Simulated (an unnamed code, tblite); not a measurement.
LiTaF$_{6}$: GFN1-xTB, run from Python

These are simulated results from tblite 0.8.0, not measurements. The cell began as a database structure and was relaxed with r2SCAN in plane waves (unnamed code). It may be hypothetical. All runs are without spin polarisation.

Space group R-3 (No. 148), trigonal; a = 5.203 Å, c = 13.618 Å in the conventional setting, 13.30 Å³ an atom. Li has 6 F at 2.01 Å; Ta has 6 F at 1.91 Å; F has 1 Ta at 1.91 Å and 1 Li at 2.01 Å.

tblite solves periodic systems at the zone centre alone, so the script builds a cluster of 2×2×1 conventional cells (96 atoms), which folds in a coarse mesh of k points.

Input script:

```python
import json
from ase import Atoms
from ase.build import make_supercell
from ase.units import Bohr, GPa, Hartree
from tblite.interface import Calculator

atoms = Atoms(['Li', 'Ta', 'F', 'F', 'F', 'F', 'F', 'F'],
              cell=[[2.60132394, 1.50187508, 4.539495], [-2.60132394, 1.50187508, 4.539495], [0.0, -3.00375015, 4.539495]],
              scaled_positions=[[0.5, 0.5, 0.5], [0.0, 0.0, 0.0], [0.65450902, 0.243641697, 0.8592597], [0.243641697, 0.8592597, 0.65450902], [0.8592597, 0.65450902, 0.243641697], [0.34549098, 0.756358303, 0.1407403], [0.756358303, 0.1407403, 0.34549098], [0.1407403, 0.34549098, 0.756358303]],
              pbc=True)
cluster = make_supercell(atoms, [[0, 2, -2], [2, -2, 0], [-1, -1, -1]])
calc = Calculator('GFN1-xTB', cluster.numbers, cluster.positions / Bohr, lattice=cluster.cell[:] / Bohr, periodic=cluster.pbc)
calc.set('temperature', 0.02 / Hartree)
calc.set('max-iter', 150)
res = calc.singlepoint()
levels = res.get('orbital-energies') * Hartree
nv = round(res.get('orbital-occupations').sum() / 2)
cells = len(cluster) // len(atoms)
out = {'energy_per_cell': res.get('energy') * Hartree / cells, 'homo': levels[nv - 1], 'lumo': levels[nv],
       'stress': (-res.get('virial') * Hartree / cluster.get_volume() / GPa).tolist(), 'charges': res.get('charges')[:len(atoms)].tolist(), 'electrons': 2 * nv / cells}
json.dump(out, open('results.json', 'w'))
for key, value in out.items():
    print(key, value)
```

Command: `python run.py`.

The log:

```
------------------------------------------------------------
  cycle        total energy    energy error   density error
------------------------------------------------------------
      1     -384.4870470947  -3.8448897E+02   9.9411224E-01
      2     -377.5527908874   6.9342562E+00   1.1071319E+00
      3     -399.5004049594  -2.1947614E+01   4.0176360E-01
      4     -398.5835840985   9.1682086E-01   3.4968525E-01
      5     -401.3629362177  -2.7793521E+00   6.9146287E-02
      6     -401.4291752503  -6.6239033E-02   3.4589861E-02
      7     -401.4466400088  -1.7464759E-02   1.5581674E-02
      8     -401.4499275445  -3.2875358E-03   7.7607521E-03
      9     -401.4509811187  -1.0535741E-03   1.5076604E-03
     10     -401.4510219263  -4.0807598E-05   3.9510450E-05
     11     -401.4510219872  -6.0954847E-08   9.5336276E-06
------------------------------------------------------------

energy_per_cell -910.3365607642955
homo -17.673827235641994
lumo -15.013618597131067
stress [[-7.530002238338736, -0.0009751450045527982, -9.06908615343672e-06], [-0.0009751450045531342, -7.531128327223937, -1.4687892942527228e-05], [-9.069086153277054e-06, -1.468789294295518e-05, -6.252536602856859]]
charges [0.46255632442210803, 1.0507902166913428, -0.2522370990349303, -0.2522421806166666, -0.25222958716262256, -0.25222255290794937, -0.2522225964218934, -0.25222774302515694]
electrons 48.0
```

The cycle table is in hartree for the whole cluster, and the lines after it are in eV (the energy for one cell). The printed stress is in GPa and positive in compression, and the pressure is its mean diagonal.

GFN1-xTB gives a gap of 2.66 eV. On the same cell, plane-wave PBE (unnamed code, 6×6×6 k points and the special points) gives a gap of 6.58 eV and r2SCAN a gap of 7.12 eV; on shared hosts these took about 11 and 24 core-seconds on the 8-atom cell. Spin-orbit coupling, left out in all these runs, can cut or reorder the gap by tenths of an eV, up to about 1 eV with Pb or Bi. xTB was fitted to molecules, so gaps, charges and pressures of solids can be far off, and the gap also depends on the size of the cluster.

The same script was run on cells scaled at fixed shape and fractional coordinates:

```
volume (Å³/atom)  energy (meV/atom)  pressure (GPa, positive in compression)  gap (eV)
           11.71              -49.9                                    -2.23      2.77
           12.50              -30.9                                    -5.17      2.70
           13.30                0.0                                    -7.10      2.66
           14.10               38.7                                    -8.35      2.63
           14.90               82.4                                    -9.15      2.62
```

The minimum lies beyond the smallest of these volumes.

xTB was fitted mostly to molecules, and a small cluster samples few k points, so gaps, pressures and kinks along a curve can be far from a solid's.

Spin-orbit coupling is left out, which matters wherever the heavy atoms make up the band edges.
